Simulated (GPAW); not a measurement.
# InAs (P6_3mc) in GPAW: settings compared, part 2 of 2

GPAW 26.7.0. The steps go on from the part before.

## 3. Band structure, RPBE, spin-orbit coupling, no magnetisation

File run.py:

```python
import numpy as np
from ase.dft.bandgap import bandgap
from ase.io import read, write
from ase.units import GPa
from gpaw import GPAW, PW
from gpaw.spinorbit import soc_eigenstates

atoms = read('InAs.cif')

calc = GPAW(mode=PW(600),
            xc='RPBE',
            kpts={'size': (5, 5, 3), 'gamma': True},
            occupations={'name': 'fermi-dirac', 'width': 0.05},
            nbands=31,
            convergence={'density': 1e-05, 'energy': 1e-05},
            maxiter=150,
            txt='gpaw.txt')
atoms.calc = calc
energy = atoms.get_potential_energy()
forces = atoms.get_forces()
stress = atoms.get_stress()
calc.write('gs.gpw')
write('result.traj', atoms)
print(f'Energy: {energy:.6f} eV')
print('Forces (eV/A):')
print(forces.round(4))
print('Stress (GPa):', (stress / GPa).round(3))
print('Fermi level:', round(calc.get_fermi_level(), 4), 'eV')
print(f'Gap: {bandgap(calc)[0]:.4f} eV, direct: {bandgap(calc, direct=True)[0]:.4f} eV')

path = atoms.cell.bandpath('GMKGALHA,LM,KH', npoints=80, eps=1e-4)
bs_calc = calc.fixed_density(kpts=path, symmetry='off', nbands=52,
                             convergence={'bands': 'CBM+6.0', 'eigenstates': 1e-6}, txt='bands.txt')
bs = bs_calc.band_structure()
bs.write('bs.json')
print(f'Gap on the path: {bandgap(bs_calc)[0]:.4f} eV')

soc = soc_eigenstates(bs_calc, theta=0, phi=0)
np.savetxt('soc_bands.dat', soc.eigenvalues(), fmt='%.4f')
mesh = soc_eigenstates('gs.gpw', theta=0, phi=0)
np.savetxt('soc_mesh.dat', mesh.eigenvalues(), fmt='%.4f')
print('Fermi level with spin-orbit coupling:', round(mesh.fermi_level, 4), 'eV')
```

File InAs.cif:

```cif
data_InAs
_cell_length_a 4.31139970
_cell_length_b 4.31139970
_cell_length_c 7.08878558
_cell_angle_alpha 90.00000000
_cell_angle_beta 90.00000000
_cell_angle_gamma 120.00000000
_space_group_name_H-M_alt 'P1'
_space_group_name_Hall 'P 1'
_space_group_IT_number 1
loop_
_space_group_symop_operation_xyz
'x,y,z'
loop_
_atom_site_label
_atom_site_type_symbol
_atom_site_symmetry_multiplicity
_atom_site_Wyckoff_symbol
_atom_site_fract_x
_atom_site_fract_y
_atom_site_fract_z
_atom_site_occupancy
In1 In 1 a 0.3333333333 0.6666666667 0.0005881400 1
In2 In 1 a 0.6666666667 0.3333333333 0.5005881400 1
As1 As 1 a 0.3333333333 0.6666666667 0.3749118600 1
As2 As 1 a 0.6666666667 0.3333333333 0.8749118600 1
```

Potentials or basis: the program's PAW data sets (release 1.2.1) made for this functional, pw.

Launch:

```sh
$ OMP_NUM_THREADS=1 python run.py
```

gpaw.txt:

```text
__  _  _
 | _ |_)|_||  |
 |__||  | ||/\| - 26.7.0

Input parameters:
  mode=PW(ecut=600.0),
  convergence={'density': 1e-05, 'energy': 1e-05},
  kpts=MonkhorstPack(size=(5, 5, 3), gamma=True),
  maxiter=150,
  nbands=31,
  occupations=Occupations(name='fermi-dirac', width=0.05),
  xc=XC(name='RPBE')

Diagonalizing LCAO Hamiltonian
Converting LCAO to pw mode

            As

        As  In

        In

Atoms  # Å, Bohr magnetons
|   | symbol |         x |        y |        z |    initial magnetic moments |
|---|--------|-----------|----------|----------|-----------------------------|
| 0 |     In | -0.000000 | 2.489188 | 0.004169 | ( 0.0000,  0.0000,  0.0000) |
| 1 |     In |  2.155700 | 1.244594 | 3.548562 | ( 0.0000,  0.0000,  0.0000) |
| 2 |     As | -0.000000 | 2.489188 | 2.657670 | ( 0.0000,  0.0000,  0.0000) |
| 3 |     As |  2.155700 | 1.244594 | 6.202063 | ( 0.0000,  0.0000,  0.0000) |

Unit cell  # Å
| periodic |         x |        y |        z |  lengths |     angles |
|----------|-----------|----------|----------|----------|------------|
|      yes |  4.311400 | 0.000000 | 0.000000 | 4.311400 |  90.000000 |
|      yes | -2.155700 | 3.733782 | 0.000000 | 4.311400 |  90.000000 |
|      yes |  0.000000 | 0.000000 | 7.088786 | 7.088786 | 120.000000 |

Number of symmetries: 6
Symmetry operations  # r_c * U_cc + t_c -> r_c
|   | kind |            matrix            |
|---|------|------------------------------|
| 0 |  σ   |  1, 1, 0,  0,-1, 0,  0, 0, 1 |
| 1 |  E   |  1, 0, 0,  0, 1, 0,  0, 0, 1 |
| 2 |  C3  |  0, 1, 0, -1,-1, 0,  0, 0, 1 |
| 3 |  σ   |  0,-1, 0, -1, 0, 0,  0, 0, 1 |
| 4 |  σ   | -1, 0, 0,  1, 1, 0,  0, 0, 1 |
| 5 |  C3  | -1,-1, 0,  1, 0, 0,  0, 0, 1 |

BZ-sampling:
  Number of BZ points: 75
  Number of IBZ points: 12

  Monkhorst-Pack size: [5, 5, 3]
  Monkhorst-Pack shift: [0, 0, 0]

K-points  # in reciprocal-cell coordinates
|     |                                coordinates |     weight |
|-----|--------------------------------------------|------------|
|   0 | (  0.00000000,   0.00000000,   0.00000000) | 0.01333333 |
|   1 | (  0.00000000,   0.00000000,   0.33333333) | 0.02666667 |
|   2 | (  0.20000000,   0.00000000,  -0.33333333) | 0.08000000 |
|   3 | (  0.20000000,   0.00000000,   0.00000000) | 0.08000000 |
|   4 | (  0.20000000,   0.00000000,   0.33333333) | 0.08000000 |
|   5 | (  0.40000000,  -0.20000000,   0.00000000) | 0.08000000 |
|   6 | (  0.40000000,  -0.20000000,   0.33333333) | 0.16000000 |
|   7 | (  0.40000000,   0.00000000,  -0.33333333) | 0.08000000 |
|   8 | (  0.40000000,   0.00000000,   0.00000000) | 0.08000000 |
|   9 | (  0.40000000,   0.00000000,   0.33333333) | 0.08000000 |
| ... |                                            |            |
|  11 | (  0.40000000,   0.40000000,   0.33333333) | 0.16000000 |

Plane wave coefficients: 3823
Cutoff: 600.0 eV

Spin-components: 1 (collinear spins)
Bands:           31
Projectors:      22
Spin-degeneracy: 2
Datatype:        complex128

Parallelization:
  kpt:    1
  domain: 1
  band:   1

Density:
  Valence electrons: 36.0
  Components: 1
  Grid points: [25 25 42]
  Charge: 0.0  # |e|

Potential:
  Grid points: [25 25 42]

species:
  In:
    name:    Indium
    Z:       49.0
    valence: 13
    core:    36
    charge:  0.0  # [|e|]
    compensation charges:
      type: gauss
      rc: 0.36  # [Å]
      lmax: 2
    cutoffs:
      filter: 2.09  # [Å]
      core: 2.48  # [Å]
    projectors
    | kind |    occ | energy [eV] | rcut [Å] |
    |------|--------|-------------|----------|
    |   5s |  2.000 |      -8.122 |    1.185 |
    |   5p |  1.000 |      -2.465 |    1.244 |
    |   4d | 10.000 |     -18.638 |    1.148 |
    |    s |        |      19.089 |    1.185 |
    |    p |        |      24.746 |    1.244 |
    |    d |        |       8.573 |    1.148 |

    Using partial waves for In as LCAO basis

  As:
    name:    Arsenic
    Z:       33.0
    valence: 5
    core:    28
    charge:  0.0  # [|e|]
    compensation charges:
      type: gauss
      rc: 0.33  # [Å]
      lmax: 2
    cutoffs:
      filter: 1.87  # [Å]
      core: 2.96  # [Å]
    projectors
    | kind |    occ | energy [eV] | rcut [Å] |
    |------|--------|-------------|----------|
    |   4s |  2.000 |     -14.426 |    1.058 |
    |   4p |  3.000 |      -5.163 |    1.058 |
    |    s |        |      12.785 |    1.058 |
    |    p |        |      22.048 |    1.058 |
    |    d |        |       0.000 |    1.058 |

    Using partial waves for As as LCAO basis

Reference energy: -442986.785383  # eV

eigensolver:
  PPCG
  Converge bands: occupied
  niter=2

density mixing:
  MSR1-Mixer
  Pratt-step length: 0.05
  Maximum mixing coefficient: 0.75
  Old densities: 10
  SVD Regularization: 0.005
  Good broyden scale: 1.0
  Trust region scale: 1.0
  Backstep threshold: 4.0
  History deletion threshold: 6.0
  Fourier metric: weight=20.0, sigma=0.015

occupation numbers:
  Fermi-Dirac:
    width: 0.0500  # eV

poisson solver:
  ecut: 4800.0  # eV

xc functional:
  name: RPBE with 2 nearest neighbor stencil

convergence criteria:
- Maximum integral of absolute [dens]ity change: 1e-05 electrons / valence electron
- Maximum [total energy] change in last 3 cyles: 1e-05 eV / valence electron
- Maximum integral of absolute [eigenst]ate change: 4e-08 eV^2 / valence electron
maximum number of iterations: 150

SCF iterations
|iter     | |      energy | eigst |  dens |
|---------|-|-------------|-------|-------|
|iter:   1| |  -14.805696 | -0.34 |       |
|iter:   2| |  -14.718104 | -2.28 | -1.16 |
|iter:   3| |  -14.408413 | -1.81 | -1.20 |
|iter:   4| |  -14.417056 | -3.13 | -1.77 |
|iter:   5| |  -14.418528 | -3.90 | -2.28 |
|iter:   6| |  -14.418711 | -5.23 | -2.99 |
|iter:   7| |  -14.418737c| -6.09 | -3.43 |
|iter:   8| |  -14.418735c| -6.86 | -3.95 |
|iter:   9| |  -14.418735c| -8.05c| -4.57 |
|iter:  10| |  -14.418735c| -8.07c| -4.98 |
|iter:  11| |  -14.418735c| -8.15c| -5.26c|

Converged in 11 steps
Energy contributions relative to reference atoms: (reference = -442986.785383)

Energy contributions:
  Kinetic:          51.222561
  Coulomb:         -47.182892
  Zero:              0.287500
  External:          0.000000
  Xc:              -18.744648
  Entropy:          -0.002512
  Spinorbit:         0.000000
  ----------------------------
  Free energy:     -14.419991
  Extrapolated:    -14.418735

dipole moment: (-0.000006, -0.000009, -20.082942)  # |e|*Ang

Fermi level: 4.706
Eigenvalues  # (at kpt = [0.000, 0.000, 0.000])
| band index |      eig [eV] | occ [0-2] |
|------------|---------------|-----------|
|          0 |        -9.743 |     2.000 |
|        ... |               |           |
|         11 |        -5.606 |     2.000 |
|         12 |        -0.926 |     2.000 |
|         13 |         3.683 |     2.000 |
|         14 |         3.683 |     2.000 |
|         15 |         4.464 |     1.985 |
|         16 |         4.615 |     1.724 |
|         17 |         4.691 |     1.156 |
|         18 |         4.691 |     1.156 |
|         19 |         5.459 |     0.000 |
|         20 |         8.457 |     0.000 |
|         21 |         8.457 |     0.000 |
|         22 |         8.744 |     0.000 |
|         23 |         9.981 |     0.000 |
|         24 |         9.981 |     0.000 |
|         25 |        12.113 |     0.000 |
|         26 |        12.408 |     0.000 |
|        ... |               |           |
|         30 |        14.276 |     0.000 |

No gap
No difference between direct/indirect transitions

Forces  # eV/Ang
|        x |       y |        z |
|----------|---------|----------|
|  0.00000 | 0.00000 |  0.02323 |  # In   0
| -0.00000 | 0.00000 |  0.02315 |  # In   1
|  0.00000 | 0.00000 | -0.02316 |  # As   2
| -0.00000 | 0.00000 | -0.02316 |  # As   3

Stress tensor  # eV/Ang^3
|         x |         y |         z |
|-----------|-----------|-----------|
| -0.022372 |  0.000000 | -0.000000 |
|  0.000000 | -0.022372 |  0.000000 |
| -0.000000 |  0.000000 | -0.021163 |

# Writing to gs.gpw (mode='')
```

Results:

| Item | Value |
| --- | --- |
| Free energy | -14.4200 eV |
| Pressure | 3.5 GPa |
| Largest force | 0.023 eV/Å |
| Band gap on the k mesh | 0.05 eV, direct |
| Band gap along the path | 0.03 eV, indirect (least direct gap 0.05 eV) |

Forces on the atoms (eV/Å):
```
In   0.000  0.000  0.023
In   0.000  0.000  0.023
As   0.000  0.000 -0.023
As   0.000  0.000 -0.023
```

Levels at the corners of the path, in eV from the valence-band top:
```
point  band 34  band 35  band 36  band 37  band 38  band 39
    Γ    -0.27    -0.02    -0.02     0.03     0.03     0.68
    M    -1.96    -1.07    -1.07     1.63     1.63     2.03
    K    -2.55    -2.28    -2.28     2.59     2.59     3.80
    Γ    -0.27    -0.02    -0.02     0.03     0.03     0.68
    A    -0.52    -0.52    -0.52     1.20     1.20     1.20
    L    -1.77    -1.77    -1.77     1.40     1.40     1.40
    H    -1.55    -1.49    -1.49     2.04     2.04     2.12
    A    -0.52    -0.52    -0.52     1.20     1.20     1.20
    L    -1.77    -1.77    -1.77     1.40     1.40     1.40
    M    -1.96    -1.07    -1.07     1.63     1.63     2.03
    K    -2.55    -2.28    -2.28     2.59     2.59     3.80
    H    -1.55    -1.49    -1.49     2.04     2.04     2.12
```

Caveat: spin-orbit coupling was added after a scalar SCF, so levels and gaps hold it while energy, forces, pressure and moments don't; this program's spin-orbit splittings come out too wide for heavy elements.

## 4. Band structure, BP86, spin-orbit coupling, no magnetisation

Edit run.py of step 3 so:

```diff
@@ -4,9 +4,11 @@
 from ase.units import GPa
-from gpaw import GPAW, PW
+from gpaw import GPAW, PW, setup_paths
 from gpaw.spinorbit import soc_eigenstates
 
-atoms = read('InAs.cif')
+setup_paths.insert(0, '.')
+
+atoms = read('InAs.xyz')
 
 calc = GPAW(mode=PW(600),
-            xc='RPBE',
+            xc='GGA_X_B88+GGA_C_P86',
             kpts={'size': (5, 5, 3), 'gamma': True},
@@ -30,3 +32,3 @@
 
-path = atoms.cell.bandpath('GMKGALHA,LM,KH', npoints=80, eps=1e-4)
+path = atoms.cell.bandpath('GMKGALHA,LM,KH', npoints=100, eps=1e-4)
 bs_calc = calc.fixed_density(kpts=path, symmetry='off', nbands=52,
```

File InAs.xyz:

```xyz
4
Lattice="4.3113997005 0.0000000000 0.0000000000 -2.1556998503 3.7337816665 0.0000000000 0.0000000000 0.0000000000 7.0887855800" Properties=species:S:1:pos:R:3 pbc="T T T"
In    -0.0000000002      2.4891877778      0.0041691984
In     2.1556998504      1.2445938887      3.5485619884
As    -0.0000000002      2.4891877778      2.6576697869
As     2.1556998504      1.2445938887      6.2020625769
```

Potentials or basis: PAW data sets generated in the run's folder for this functional, pw.

Launch:

```sh
$ gpaw-setup -f GGA_X_B88+GGA_C_P86 As In
$ OMP_NUM_THREADS=1 python run.py
```

It converged, with:

| Quantity | Value |
| --- | --- |
| Free energy | -15.2975 eV |
| Pressure | 2.1 GPa |
| Largest force | 0.025 eV/Å |
| Band gap on the k mesh | 0.06 eV, direct |
| Band gap along the path | 0.02 eV, indirect (least direct gap 0.06 eV) |

Forces in eV/Å, atoms in the order of the input:
```
In   0.000  0.000  0.025
In   0.000  0.000  0.025
As   0.000  0.000 -0.025
As   0.000  0.000 -0.025
```

Stress tensor (GPa, compression positive):
```
2.13 0.00 0.00
0.00 2.13 0.00
0.00 0.00 1.99
```

Levels at the corners of the path, in eV from the valence-band top:
| point | band 34 | band 35 | band 36 | band 37 | band 38 | band 39 |
| --- | --- | --- | --- | --- | --- | --- |
| Γ | -0.38 | -0.04 | -0.04 | 0.02 | 0.02 | 0.52 |
| M | -2.00 | -1.09 | -1.09 | 1.50 | 1.50 | 1.88 |
| K | -2.58 | -2.31 | -2.31 | 2.47 | 2.47 | 3.69 |
| Γ | -0.38 | -0.04 | -0.04 | 0.02 | 0.02 | 0.52 |
| A | -0.54 | -0.54 | -0.54 | 1.05 | 1.05 | 1.05 |
| L | -1.80 | -1.80 | -1.80 | 1.25 | 1.25 | 1.25 |
| H | -1.58 | -1.52 | -1.52 | 1.92 | 1.92 | 2.00 |
| A | -0.54 | -0.54 | -0.54 | 1.05 | 1.05 | 1.05 |
| L | -1.80 | -1.80 | -1.80 | 1.25 | 1.25 | 1.25 |
| M | -2.00 | -1.09 | -1.09 | 1.50 | 1.50 | 1.88 |
| K | -2.58 | -2.31 | -2.31 | 2.47 | 2.47 | 3.69 |
| H | -1.58 | -1.52 | -1.52 | 1.92 | 1.92 | 2.00 |

Caveat: spin-orbit coupling was added after a scalar SCF, so levels and gaps hold it while energy, forces, pressure and moments don't; this program's spin-orbit splittings come out too wide for heavy elements.

## 5. Summary

| level | potentials or basis | band points | gap on the mesh (eV) | pressure (GPa) | largest force (eV/Å) |
| --- | --- | --- | --- | --- | --- |
| BEEF-vdW | GPAW PAW data sets (gpaw-data 1.2.1), pw | 100 | 0.06 | - | 0.03 |
| RPBE | the program's PAW data sets (release 1.2.1) made for this functional, pw | 80 | 0.05 | 3.5 | 0.02 |
| BP86 | PAW data sets generated in the run's folder for this functional, pw | 100 | 0.06 | 2.1 | 0.02 |

Alike in all rows: task band structure; spin SOC, no magnetisation; cell as given; k mesh 5 × 5 × 3; cutoff (eV) 600; smearing fermi-dirac 0.05 eV.

Caveats: spin-orbit coupling was added after a scalar SCF, so levels and gaps hold it while energy, forces, pressure and moments don't; this program's spin-orbit splittings come out too wide for heavy elements; the PAW data sets were made with another functional, which shifts forces and pressure a little (some runs).

Total energies depend on the potentials used, so only differences within one code and one set of settings carry meaning.
